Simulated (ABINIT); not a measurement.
SnSeS:

```
Sn Se S
1.0
     3.76020    0.00000    0.00000
    -1.88010    3.25643    0.00000
     0.00000    0.00000    6.36403
Sn Se S
1 1 1
Direct
  0.33333 0.66667 0.00765
  0.00000 0.00000 0.75771
  0.66667 0.33333 0.23464
```

The cell comes from a database or a generator and needn't be the stable form of this composition.

- Program: ABINIT 10.8.3 (patched build)
- Task: relaxation of cell and atoms
- Functional: LDA
- Potentials or basis: JTH PAW LDA v2.0
- Cutoff: 599 eV
- k mesh: 8 × 8 × 4
- Occupations: fermi-dirac, width 0.05 eV
- Spin: no spin polarisation

At the start: pressure -2.3 GPa; volume 25.98 Å³/atom.

Task: Where does the relaxation end?

Result: Over 19 steps the energy falls by 19.6 meV/atom and the volume is 23.11 Å³/atom (-11.0 %); space group P3m1 (No. 156, to 0.05 Å).

The path:
```tsv
step	energy change (eV)	largest force (eV/Å)	pressure (GPa)	volume (Å³)
1	0.0000	0.0746	-2.32	77.93
2	-0.0074	0.0119	-1.85	77.38
3	-0.0290	0.1147	0.08	74.04
4	-0.0246	0.5320	-0.07	73.23
5	-0.0302	0.0573	0.02	73.80
6	-0.0307	0.0334	-0.04	73.74
7	-0.0337	0.0667	-0.27	73.21
8	-0.0395	0.2544	-0.38	71.70
9	-0.0441	0.2493	-0.20	70.91
10	-0.0519	0.2438	0.75	67.44
11	-0.0223	0.8400	-1.08	68.80
12	-0.0568	0.2098	0.46	68.84
13	-0.0576	0.1550	0.45	68.86
14	-0.0586	0.0672	0.18	69.07
15	-0.0588	0.0348	0.02	69.24
16	-0.0589	0.0175	-0.06	69.32
17	-0.0589	0.0065	-0.06	69.38
18	-0.0589	0.0035	0.07	69.18
19	-0.0589	0.0011	-0.03	69.33
```

Final structure:
```
Sn Se S
1.0
     3.71700    0.00000    0.00000
    -1.85850    3.21902    0.00000
     0.00000    0.00000    5.79453
Sn Se S
1 1 1
Cartesian
  0.0000 2.1460 0.0465
  0.0000 0.0000 4.2495
  1.8585 1.0730 1.4985
```

Timing: a run of the LDA cell relaxation behind this (3 atoms in its input) needed 18 min on one thread of Intel Xeon Platinum 8488C (Sapphire Rapids). Command: `abinit run.abi > log 2>&1`. The host was shared, so the time is rough.
